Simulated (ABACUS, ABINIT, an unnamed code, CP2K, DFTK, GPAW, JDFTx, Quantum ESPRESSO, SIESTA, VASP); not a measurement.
**One calculation of Ru, 11 ways**

```
Ru
1.0
     2.70580    0.00000    0.00000
    -1.35290    2.34329    0.00000
     0.00000    0.00000    4.28190
Ru
2
Direct
  0.66667 0.33333 0.75000
  0.33333 0.66667 0.25000
```

Alike in all runs: task single point; functional PBE; k mesh 11 × 11 × 6; occupations fermi-dirac, width 0.05 eV; no spin polarisation; no spin-orbit coupling. Pressure is positive in compression and, in plane waves, holds the error of the finite cutoff, which the unnamed code's Pulay term estimates and takes out.

| program and potentials | plane-wave cutoff (eV) | notes | pressure (GPa) |
| --- | --- | --- | --- |
| JDFTx, PseudoDojo-SR-PBE-0.5-standard | 1143 | 16 valence electrons an atom on average | 5.14 |
| ABACUS, PseudoDojo NC SR 0.4.1 PBE standard, plane waves | 1143 | 16 valence electrons an atom on average | 5.14 |
| CP2K, POTENTIAL_UZH Ru GTH-PBE-q16; TZVP-MOLOPT-PBE-GTH basis | - | atomic basis; 16 valence electrons an atom on average | 7.41 |
| unnamed code, all-electron LAPW, scalar-relativistic | - | - | 4.52 |
| ABINIT, JTH PAW PBE v2.0 | 408 | 16 valence electrons an atom on average | 4.24 |
| GPAW, GPAW PAW data sets (gpaw-data 1.2.1) | 600 | 16 valence electrons an atom on average | 3.66 |
| VASP, PBE PAW files Ru_pv, 520 eV | 520 | 14 valence electrons an atom on average | 4.50 |
| unnamed code, unnamed-code PAW (earlier soft set) | 420 | 16 valence electrons an atom on average; Pulay term of +0.24 GPa included | 4.55 |
| DFTK, PseudoDojo SR PBE 0.4.1 standard (PBE) | 1143 | 16 valence electrons an atom on average | 5.00 |
| SIESTA, files PseudoDojo sr-pbe-0.4.1-standard, DZP (energy shift 0.003 Ry; two zetas on semicore shells) | - | atomic basis; 16 valence electrons an atom on average | 8.17 |
| Quantum ESPRESSO, SSSP 1.3 efficiency PBE | 816 | 16 valence electrons an atom on average | 4.60 |

The pressure spans 3.66 (GPAW, GPAW PAW data sets (gpaw-data 1.2.1)) to 8.17 GPa (SIESTA, files PseudoDojo sr-pbe-0.4.1-standard, DZP (energy shift 0.003 Ry; two zetas on semicore shells)), with all-electron results at 4.52. Rows in atomic bases carry the error of their basis and grid, which can be large.

The functional is the same throughout but for its coding, so the spread measures potentials, basis and numerics; runs on potential files found faulty are left out.

Every run puts this hcp cell under compression, so PBE would expand it. Since the cell is close to the measured one, this fits the functional's usual slight underbinding of 4d metals. Ruthenium's roughly half-filled d band fills mainly bonding states, which makes the metal very stiff. A small error in equilibrium volume therefore shows up as several GPa, and most of the disagreement between programs would correspond to only a slight change in lattice parameter.

The plane-wave and PAW results lie on both sides of the all-electron 4.52 GPa, with GPAW the furthest below. The three PseudoDojo plane-wave runs agree closely at 5.00 to 5.14 GPa, while SIESTA, with potentials of the same family, gives 8.17 GPa. This suggests that its excess comes mostly from the representation of the orbitals rather than from the pseudopotential. For CP2K the two causes can't be separated, as no other row shares its potential. A single scalar pressure also leaves open whether the relaxation would change the c/a ratio.

Timing (inputs of 2 atoms): PBE single point in the unnamed code (2 runs), 1.1 to 42 s each on one thread. The times give a sense of scale. The hosts were shared with other jobs. The unnamed code was a development build. The version of Quantum ESPRESSO was 7.5.
